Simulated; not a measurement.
A crystal relaxed with r2SCAN+rVV10 has space group I-43m (No. 217) and a = 4.505 Å.

```json
{"atom": "Xx", "site": "8c", "x": "0.3605", "y": "0.3605", "z": "0.6395"}
{"atom": "C", "site": "2a", "x": "0.0000", "y": "0.0000", "z": "0.0000"}
```

The r2SCAN gap is direct at Γ: 8.50 eV. The HSE06 gap is direct at Γ: 9.46 eV. Meshes: r2SCAN 8×8×8, HSE06 4×4×4. r2SCAN's ε∞ is 1.9 in all directions.

Problem. Which element is Xx?
A. H
B. Na
C. Rb
D. F

Solution. A. Xx is H: a 5-atom cell of CH₄ (I-43m) from a materials database. H has 1 C at 1.09 Å; C has 4 H at 1.09 Å.

The values are computed, spin-unpolarised, and not measurements.

The meshes of the hybrids are coarse, so their gaps aren't converged to the digits shown.

Timing: 8 timed runs behind this (inputs of 5 atoms) took 0.51 to 7.3 s of wall time each (median 3 s), on 4 threads of Arm Neoverse V2. The hosts were shared with other jobs. The program was a development build.
